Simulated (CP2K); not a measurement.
Crystal: AlPt.

```
CELL_PARAMETERS angstrom
3.09155 0.00000 0.00000
0.00000 3.09155 0.00000
0.00000 0.00000 3.09155
ATOMIC_POSITIONS crystal
Pt 0.50000 0.50000 0.50000
Al 0.00000 0.00000 0.00000
```

Measurements of this composition are mostly on another form, of space group No. 198.

Base run:

| Property | Result |
| --- | --- |
| Program | CP2K 2026.2 |
| Functional | PBE |
| Potentials or basis | POTENTIAL_UZH Pt GTH-PBE0-q18, Al GTH-PBE0-q3; DZVP-MOLOPT-SR-GTH basis |
| Density cutoff | 6123 eV |
| k mesh | 9 × 9 × 9 |
| Occupations | fermi-dirac, width 0.05 eV |
| Spin | no spin polarisation |

Its results: band gap on the k mesh none (metal or under the smearing width); pressure -1.5 GPa.

Task: After a change of settings the same cell gave: band gap on the k mesh none (metal or under the smearing width); pressure -28.8 GPa. Which change was it?
A. potentials or basis from POTENTIAL_UZH Pt GTH-PBE0-q18, Al GTH-PBE0-q3; DZVP-MOLOPT-SR-GTH basis to GTH_POTENTIALS Pt GTH-PBE-q18, Al GTH-PBE-q3; DZVP-MOLOPT-SR-GTH basis; potentials from Pt GTH-PBE0-q18 of POTENTIAL_UZH, Al GTH-PBE0-q3 of POTENTIAL_UZH to Pt GTH-PBE-q18 of GTH_POTENTIALS, Al GTH-PBE-q3 of GTH_POTENTIALS
B. potentials or basis from POTENTIAL_UZH Pt GTH-PBE0-q18, Al GTH-PBE0-q3; DZVP-MOLOPT-SR-GTH basis to POTENTIAL_UZH Pt GTH-SCAN-q18, Al GTH-SCAN-q3; DZVP-MOLOPT-SR-GTH basis; potentials from Pt GTH-PBE0-q18 of POTENTIAL_UZH, Al GTH-PBE0-q3 of POTENTIAL_UZH to Pt GTH-SCAN-q18 of POTENTIAL_UZH, Al GTH-SCAN-q3 of POTENTIAL_UZH
C. potentials or basis from POTENTIAL_UZH Pt GTH-PBE0-q18, Al GTH-PBE0-q3; DZVP-MOLOPT-SR-GTH basis to GTH_POTENTIALS Pt GTH-PADE-q18, Al GTH-PADE-q3; DZVP-MOLOPT-SR-GTH basis; potentials from Pt GTH-PBE0-q18 of POTENTIAL_UZH, Al GTH-PBE0-q3 of POTENTIAL_UZH to Pt GTH-PADE-q18 of GTH_POTENTIALS, Al GTH-PADE-q3 of GTH_POTENTIALS
D. potentials or basis from POTENTIAL_UZH Pt GTH-PBE0-q18, Al GTH-PBE0-q3; DZVP-MOLOPT-SR-GTH basis to GTH_POTENTIALS Pt GTH-PBE-q18, Al GTH-BLYP-q3; DZVP-MOLOPT-SR-GTH basis; potentials from Pt GTH-PBE0-q18 of POTENTIAL_UZH, Al GTH-PBE0-q3 of POTENTIAL_UZH to Pt GTH-PBE-q18 of GTH_POTENTIALS, Al GTH-BLYP-q3 of GTH_POTENTIALS

Result: C.

Caveats: the basis of atomic orbitals isn't converged, which shifts pressures, moduli and gaps; the potentials were made for another functional, which shifts forces and pressure (some runs); the pressure on the cell as given is tens of GPa (some runs).

Run times: 5 timed runs behind this (PBE single point; inputs of 2 atoms) took 20 to 23 s of wall time each (median 20 s), on one thread of Arm Neoverse V2. Launch command: `OMP_NUM_THREADS=1 cp2k.psmp -i alpt_scf.inp -o alpt_scf.out`. The hosts were shared with other jobs, which can slow a run.
